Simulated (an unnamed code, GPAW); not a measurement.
# NaAsF$_{6}$ with GLLB-SC from a Python script

These are simulated results from GPAW 26.7.0, not measurements. The cell began as a database structure and was relaxed with r2SCAN in plane waves (unnamed code). It may be hypothetical. All runs are without spin polarisation.

Space group R-3 (No. 148), trigonal; a = 5.154 Å, c = 14.151 Å in the conventional setting, 13.56 Å³ an atom. Na is surrounded by 6 F at 2.29 Å; As is surrounded by 6 F at 1.74 Å; F is surrounded by 1 As at 1.74 Å and 1 Na at 2.29 Å.

GLLB-SC is a model potential. Its fundamental gap is the Kohn-Sham gap plus a derivative discontinuity, which the script evaluates at the band edges among the listed k points. Its total energy isn't variational and serves nothing here.

Input script:

```python
import json
from ase import Atoms
from gpaw import GPAW, PW, FermiDirac

atoms = Atoms(['Na', 'As', 'F', 'F', 'F', 'F', 'F', 'F'],
              cell=[[2.577052, 1.487862, 4.716992], [-2.577052, 1.487862, 4.716992], [-0.0, -2.975724, 4.716992]],
              scaled_positions=[[0.5, 0.5, 0.5], [-0.0, 0.0, -0.0], [0.340591, 0.08207, 0.7906], [0.7906, 0.340591, 0.08207], [0.08207, 0.7906, 0.340591], [0.659409, 0.91793, 0.2094], [0.2094, 0.659409, 0.91793], [0.91793, 0.2094, 0.659409]],
              pbc=True)
calc = GPAW(mode=PW(400), xc='GLLBSC', kpts={'size': (4, 4, 4), 'gamma': True},
            occupations=FermiDirac(0.02), maxiter=100, legacy_gpaw=True, txt='gpaw.txt')
atoms.calc = calc
res = {'energy': atoms.get_potential_energy(force_consistent=True)}
res['electrons'] = calc.get_number_of_electrons()
res['k'] = calc.get_ibz_k_points().tolist()
res['levels'] = [calc.get_eigenvalues(kpt=i).tolist() for i in range(len(res['k']))]
points = [[0.0, 0.0, 0.0], [-0.5, -0.5, -0.5], [-0.5, -0.232996, -0.767004], [-0.232996, 0.232996, -0.5], [0.0, 0.0, -0.5], [0.0, 0.366498, -0.366498], [-0.366498, 0.0, -0.633502], [-0.5, 0.0, -0.5], [0.0, 0.5, 0.5]]
bands = calc.fixed_density(kpts=points, symmetry='off', nbands=round(res['electrons']) // 2 + 6, convergence={'bands': -2}, txt='bands.txt')
res['points'] = [bands.get_eigenvalues(kpt=i).tolist() for i in range(len(points))]
homo, lumo = bands.get_homo_lumo()
potential = calc.hamiltonian.xc.response.calculate_discontinuity_potential(homo, lumo)
res['discontinuity'] = bands.hamiltonian.xc.response.calculate_discontinuity(potential)
json.dump(res, open('results.json', 'w'))
print('free energy (eV):', round(res['energy'], 5))
```

Command: `python run.py`.

The log gpaw.txt, trimmed of paths, versions and times, then the last line on the terminal. An iter line gives the energy in eV and the logarithms of the changes of orbitals (plane waves alone) and density (c: converged):

```
___ ___ ___ _ _ _
 |   |   |_  | | | |

 | | | | | . | | | |

 |__ |  _|___|_____|  26.7.0
 |___|_|

Input parameters:
  kpts: {gamma: True,
         size: (4, 4, 4)}
  maxiter: 100
  mode: {ecut: 400.0,
         name: pw}
  occupations: {fixmagmom: False,
                name: fermi-dirac,
                width: 0.02}
  xc: GLLBSC

System changes: positions, numbers, cell, pbc, initial_charges, initial_magmoms

Initialize ...

species:
  Na:
    name:    Sodium
    Z:       11.0
    valence: 7
    core:    4
    charge:  0.0  # [|e|]
    compensation charges:
      type: gauss
      rc: 0.37  # [Å]
      lmax: 2
    cutoffs:
      filter: 2.17  # [Å]
      core: 2.51  # [Å]
    projectors
    | kind |    occ | energy [eV] | rcut [Å] |

    |------|--------|-------------|----------|

    |   3s |  1.000 |      -3.912 |    1.201 |

    |   2p |  6.000 |     -30.109 |    1.217 |

    |   3p |  0.000 |      -2.230 |    1.217 |

    |    s |        |      23.299 |    1.201 |

    |    d |        |       0.000 |    1.238 |

    Using partial waves for Na as LCAO basis

  As:
    name:    Arsenic
    Z:       33.0
    valence: 5
    core:    28
    charge:  0.0  # [|e|]
    compensation charges:
      type: gauss
      rc: 0.33  # [Å]
      lmax: 2
    cutoffs:
      filter: 1.87  # [Å]
      core: 2.96  # [Å]
    projectors
    | kind |    occ | energy [eV] | rcut [Å] |

    |------|--------|-------------|----------|

    |   4s |  2.000 |     -16.478 |    1.058 |

    |   4p |  3.000 |      -7.456 |    1.058 |

    |    s |        |      10.734 |    1.058 |

    |    p |        |      19.755 |    1.058 |

    |    d |        |       0.000 |    1.058 |

    Using partial waves for As as LCAO basis

  F:
    name:    Fluorine
    Z:       9.0
    valence: 7
    core:    2
    charge:  0.0  # [|e|]
    compensation charges:
      type: gauss
      rc: 0.20  # [Å]
      lmax: 2
    cutoffs:
      filter: 1.14  # [Å]
      core: 0.74  # [Å]
    projectors
    | kind |    occ | energy [eV] | rcut [Å] |

    |------|--------|-------------|----------|

    |   2s |  2.000 |     -36.122 |    0.635 |

    |   2p |  5.000 |     -16.598 |    0.635 |

    |    s |        |      -8.911 |    0.635 |

    |    p |        |      10.613 |    0.635 |

    |    d |        |       0.000 |    0.635 |

    Using partial waves for F as LCAO basis

Reference energy: -82099.582388  # eV

Spin-paired calculation

Convergence criteria:
 Maximum [total energy] change in last 3 cyles: 0.0005 eV / valence electron
 Maximum integral of absolute [dens]ity change: 0.0001 electrons / valence electron
 Maximum integral of absolute [eigenst]ate change: 4e-08 eV^2 / valence electron
 Maximum number of scf [iter]ations: 100
 (Square brackets indicate name in SCF output, whereas a 'c' in
 the SCF output indicates the quantity has converged.)

Symmetries present (total): 2

  ( 1  0  0)  (-1  0  0)
  ( 0  1  0)  ( 0 -1  0)
  ( 0  0  1)  ( 0  0 -1)

64 k-points: 4 x 4 x 4 Monkhorst-Pack grid + [1/8,1/8,1/8]
36 k-points in the irreducible part of the Brillouin zone
       k-points in crystal coordinates                weights
   0:     0.00000000    0.00000000    0.00000000          1/64
   1:     0.00000000    0.00000000    0.25000000          2/64
   2:     0.00000000    0.00000000    0.50000000          1/64
   3:     0.00000000    0.25000000   -0.25000000          2/64
   4:     0.00000000    0.25000000    0.00000000          2/64
   5:     0.00000000    0.25000000    0.25000000          2/64
   6:     0.00000000    0.25000000    0.50000000          2/64
   7:     0.00000000    0.50000000    0.00000000          1/64
   8:     0.00000000    0.50000000    0.25000000          2/64
   9:     0.00000000    0.50000000    0.50000000          1/64
          ...
  35:     0.50000000    0.50000000    0.50000000          1/64

Wave functions: Plane wave expansion
  Cutoff energy: 400.000 eV
  Number of coefficients (min, max): 1959, 2007
  Pulay-stress correction: 0.000000 eV/Ang^3 (de/decut=0.000000)
  Using FFTW library
  ScaLapack parameters: grid=1x1, blocksize=None
  Wavefunction extrapolation:
    Improved wavefunction reuse through dual PAW basis

Occupation numbers: Fermi-Dirac:
  width: 0.0200  # eV

Eigensolver
   Davidson(niter=2)

Densities:
  Coarse grid: 27*27*27 grid
  Fine grid: 54*54*54 grid
  Total Charge: 0.000000

Density mixing:
  Method: separate
  Backend: msr1
  Linear mixing parameter: 0.05
  old densities: 10
  Width of damping distribution: 1.1
  Damping of long wavelength oscillations: 20

Hamiltonian:
  XC and Coulomb potentials evaluated on a 54*54*54 grid
  Using the GLLBSC Exchange-Correlation functional
  External potential:
    NoExternalPotential

XC parameters: GLLBSC functional being used consists of
  -----------------------------------------------------------------------
  | Weight | Module     | Description                                   |

  -----------------------------------------------------------------------
  |  1.000 | SCREENING  | GGA_X_PBE_SOL with 2 nearest neighbor stencil |

  |  1.000 | RESPONSE   | eps=0.0500 eV                                 |

  |  1.000 | XC         | GGA_C_PBE_SOL with 2 nearest neighbor stencil |

  -----------------------------------------------------------------------

Total number of cores used: 1

Number of atoms: 8
Number of atomic orbitals: 35
Number of bands in calculation: 35
Number of valence electrons: 54
Bands to converge: occupied

... initialized

Initializing position-dependent things.

Density initialized from atomic densities
Creating initial wave functions:
  35 bands from LCAO basis set
Positions:
   0 Na     0.000000    0.000000    7.075488    ( 0.0000,  0.0000,  0.0000)
   1 As     0.000000    0.000000    0.000000    ( 0.0000,  0.0000,  0.0000)
   2 F      0.666222   -1.723746    5.722942    ( 0.0000,  0.0000,  0.0000)
   3 F      1.159697    1.438838    5.722942    ( 0.0000,  0.0000,  0.0000)
   4 F     -1.825919    0.284908    5.722942    ( 0.0000,  0.0000,  0.0000)
   5 F     -0.666222    1.723746    8.428034    ( 0.0000,  0.0000,  0.0000)
   6 F     -1.159697   -1.438838    8.428034    ( 0.0000,  0.0000,  0.0000)
   7 F      1.825919   -0.284908    8.428034    ( 0.0000,  0.0000,  0.0000)

Unit cell:
           periodic     x           y           z      points  spacing
  1. axis:    yes    2.577052    1.487862    4.716992    27     0.1577
  2. axis:    yes   -2.577052    1.487862    4.716992    27     0.1577
  3. axis:    yes   -0.000000   -2.975724    4.716992    27     0.1577

  Lengths:   5.577181   5.577181   5.577181
  Angles:   55.041628  55.041628  55.041619

Effective grid spacing dv^(1/3) = 0.1767

iter:   1   -40.638936
iter:   2   -41.125251   -1.88  -1.03
iter:   3   -29.713769   -0.02  -1.04
iter:   4   -30.196138   -0.65  -0.95
iter:   5   -30.054121   -1.27  -1.62
iter:   6   -29.028336   -2.41  -1.75
iter:   7   -28.291512   -2.27  -2.25
iter:   8   -28.650550   -3.28  -2.26
iter:   9   -28.725725   -3.99  -3.14
iter:  10   -28.695261   -5.72  -3.22
iter:  11   -28.684366   -5.73  -3.60
iter:  12   -28.683096c  -6.63  -4.23c
iter:  13   -28.682828c  -7.81c -5.21c

Converged after 13 iterations.

Energy contributions relative to reference atoms: (reference = -82099.582388)

Kinetic:        +10.487780
Potential:       +2.708748
External:        +0.000000
XC:             -43.429964
Entropy (-ST):   -0.000000
Local:           +1.550608
SIC:             +0.000000
--------------------------
Free energy:    -28.682828
Extrapolated:   -28.682828

GLLBSC response reference energy: -6.77257 eV (from HOMO)

Showing only first 2 kpts
 Kpt  Band  Eigenvalues  Occupancy
  0    25     -6.87493    2.00000
  0    26     -6.87488    2.00000
  0    27      0.60410    0.00000
  0    28      5.95019    0.00000

  1    25     -6.84968    2.00000
  1    26     -6.81584    2.00000
  1    27      0.87821    0.00000
  1    28      5.83141    0.00000

Fermi level: -3.77670

Gap: 7.376 eV
Transition (v -> c):
  (s=0, k=33, n=26, [0.50, 0.50, 0.00]) -> (s=0, k=0, n=27, [0.00, 0.00, 0.00])
Direct/indirect transitions are different
Direct gap: 7.479 eV
Transition at: (s=0, k=0, n=26, [0.00, 0.00, 0.00])

free energy (eV): -28.68283
```

The gap in the log is over the mesh alone; results.json adds the listed points. GLLB-SC gives a gap of 9.75 eV (7.376 eV Kohn-Sham over the listed points plus 2.378 eV discontinuity). On the same cell, plane-wave PBE (unnamed code, 6×6×6 k points and the special points) gives a gap of 5.81 eV and r2SCAN a gap of 6.68 eV; on shared hosts these took about 10 and 22 core-seconds on the 8-atom cell. Semilocal gaps usually lie below measured ones.

The runs are scalar-relativistic, without spin-orbit coupling.
